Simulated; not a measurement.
The system is Al2O3.

```xyz
5
Lattice="1.5008 0.8665 5.7667 -1.5008 0.8665 5.7667 0.0000 -1.7330 5.7667" Properties=species:S:1:pos:R:3 pbc="T T T"
Al    0.0000    0.0000    5.3066
Al    0.0000    0.0000   13.9623
O     0.0000    0.0000    3.3475
O     0.0000    0.0000    7.2293
O     0.0000    0.0000   16.8128
```

Measurements of this composition are mostly on another form, of space group No. 167.

Program: an electronic-structure code. Alike in all runs: task band structure; potentials or basis built-in PAW; no spin polarisation; cell as given; smearing fixed. Hardware: 1 × NVIDIA H100 80GB HBM3 with 2 threads of AMD EPYC 7R13 Processor (Zen 3) (shared host).

Q: Order these runs on this cell by their wall time, lowest first.
A. level HSE06; k mesh 8 × 8 × 8; cutoff (eV) 420; level hse06
B. level r2SCAN; k mesh 10 × 10 × 10; cutoff (eV) 500; level r2scan
C. level PBEsol; k mesh 10 × 10 × 10; cutoff (eV) 420; level pbesol

A: C (3.6 s), B (7.4 s), A (70 s).

Not every run made on this cell is shown here.
